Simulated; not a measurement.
The system is TiS3.

```xyz
8
Lattice="4.9476 0.0000 0.0000 0.0000 3.3787 0.0000 -1.1595 0.0000 8.6707" Properties=species:S:1:pos:R:3 pbc="T T T"
Ti    2.5422    2.5340    7.3614
Ti    1.2459    0.8447    1.3093
S     0.1735    2.5340    2.8353
S     3.6146    0.8447    5.8354
S     0.0870    2.5340    8.2250
S     3.7011    0.8447    0.4457
S     2.2896    2.5340    2.8058
S     1.4985    0.8447    5.8649
```

```yaml
Program: an electronic-structure code
Task: relaxation of cell and atoms
Functional: PBEsol
Potentials_or_basis: built-in PAW
Cutoff: "420 eV (not typed: the program's choice for these potentials)"
k_mesh: 5 × 6 × 3
Occupations: fermi-dirac, width 0.05 eV
Spin: no spin polarisation
```

At the start: volume 18.12 Å³/atom.

Question: How do energy, volume and symmetry change on relaxing?

Answer: It ends after 6 steps; space group P2_1/m (No. 11, to 0.05 Å).

Step by step:
| step | energy change (eV) | largest force (eV/Å) | volume (Å³) |
| --- | --- | --- | --- |
| 1 | 0.0000 | 1.1217 | 144.94 |
| 2 | -0.0858 | 0.3043 | 146.28 |
| 3 | -0.1031 | 0.0591 | 144.53 |
| 4 | -0.1043 | 0.0257 | 144.79 |
| 5 | -0.1046 | 0.0109 | 144.91 |
| 6 | -0.1046 | 0.0109 | 144.91 |

Final structure:
```xyz
8
Lattice="4.8950 0.0000 0.0115 0.0000 3.3706 0.0000 -1.1271 0.0000 8.7805" Properties=species:S:1:pos:R:3 pbc="T T T"
Ti    2.5475    2.5280    7.4551
Ti    1.2204    0.8427    1.3369
S     0.1980    2.5280    2.8230
S     3.5699    0.8427    5.9690
S     0.0961    2.5280    8.3428
S     3.6718    0.8427    0.4492
S     2.2489    2.5280    2.8096
S     1.5190    0.8427    5.9824
```

Caveat: the plane-wave basis is chosen anew once the cell has moved, so the energies of steps on either side of that aren't comparable; this functional lacks dispersion, which binds the layers, so the pressure and a relaxed spacing across them are unreliable; the PAW data sets come from PBE, with cores solved anew for the run's functional, which leaves a small shift of forces and pressure.

Time and hardware: the PBEsol cell relaxation behind this (8 atoms in its input) took 17 s (wall time) on 4 threads of Arm Neoverse V2, with a peak memory of 0.52 GiB. Launch command: `dft run input.yaml --threads 4 --pin off --max-ram 11264MiB --backend cpu --events-out ev --progress --plain --runs-dir out`. The host was shared, and the program was a development build.
